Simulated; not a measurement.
Field gradients at the nuclei in Sr3Ti2O7

The cell is a COD entry, its atoms then relaxed with PBE in this cell.

```cif
data_Sr3Ti2O7
_symmetry_space_group_name_H-M 'I4/mmm'
_symmetry_Int_Tables_number 139
_cell_length_a 3.8990
_cell_length_b 3.8990
_cell_length_c 20.4000
_cell_angle_alpha 90.000
_cell_angle_beta 90.000
_cell_angle_gamma 90.000
loop_
_atom_site_label
_atom_site_type_symbol
_atom_site_symmetry_multiplicity
_atom_site_Wyckoff_symbol
_atom_site_fract_x
_atom_site_fract_y
_atom_site_fract_z
Sr1 Sr 2 b 0.0000 0.0000 0.5000
Sr2 Sr 4 e 0.0000 0.0000 0.3153
Ti Ti 4 e 0.0000 0.0000 0.0978
O6 O 2 a 0.0000 0.0000 0.0000
O7 O 4 e 0.0000 0.0000 0.1942
O9 O 8 g 0.0000 0.5000 0.0963
```

One atom of each set is listed; the run and its k-mesh use a cell of 12 atoms with edges of 10.57, 10.57, 10.57 Å.

Level of theory: DFT, PBE, plane waves and PAW, scalar-relativistic, 420 eV cutoff, Γ-centred 11×11×11 k-points, Fermi–Dirac smearing 0.02 eV.

V_zz is the principal component of the electric field gradient with the largest magnitude, η = (V_xx − V_yy)/V_zz and C_Q = eQV_zz/h.

⁸⁷Sr: I = 9/2, Q = 305.0 mb; ⁴⁷Ti: I = 5/2, Q = 302.0 mb; O-17: I = 5/2, Q = -25.58 mb. Nuclear quadrupole moments: year-2017 set (Pyykkö).

(1) Which values are expected at the nuclei?

Results:

(1) 

```tsv
site	atoms	first shell	V_zz (10²¹ V/m²)	η	C_Q (MHz)
Sr1	1	12 O at 2.76–2.77 Å	1.35	0.00	9.99
Sr2	2	9 O at 2.47–2.76 Å	-4.60	0.00	-33.9
Ti	2	6 O at 1.95–2.00 Å	0.048	0.00	0.354
O6	1	2 Ti at 2.00 Å, angle 180°; also 4 Sr at 2.76 Å	1.55	0.00	-0.962
O7	2	1 Ti at 1.97 Å; also 5 Sr at 2.47–2.76 Å	-0.59	0.00	0.365
O9	4	2 Ti at 1.95 Å, angle 178°; also 4 Sr at 2.66–2.77 Å	1.22	0.51	-0.754
```

An axis of threefold or higher order runs through Sr1, Sr2, Ti, O6 and O7, so V_zz lies along it and η is zero. At O9 V_zz points along the line of its two bonds (within 1°).

Without spin–orbit coupling (the program notes it for Sr) the gradients can shift by some per cent, and by up to a factor of two, as the program warns.

Cost: the run behind this (12 atoms in its input) took 2.1 min of wall time on 4 threads of Arm Neoverse V1, with a peak memory of 1.3 GiB. The command was `dft run input.yaml --threads 4 --pin off --max-ram 8192MiB --backend cpu --events-out ev --progress --plain --runs-dir out`. The host was shared with other jobs. The program was a development build.
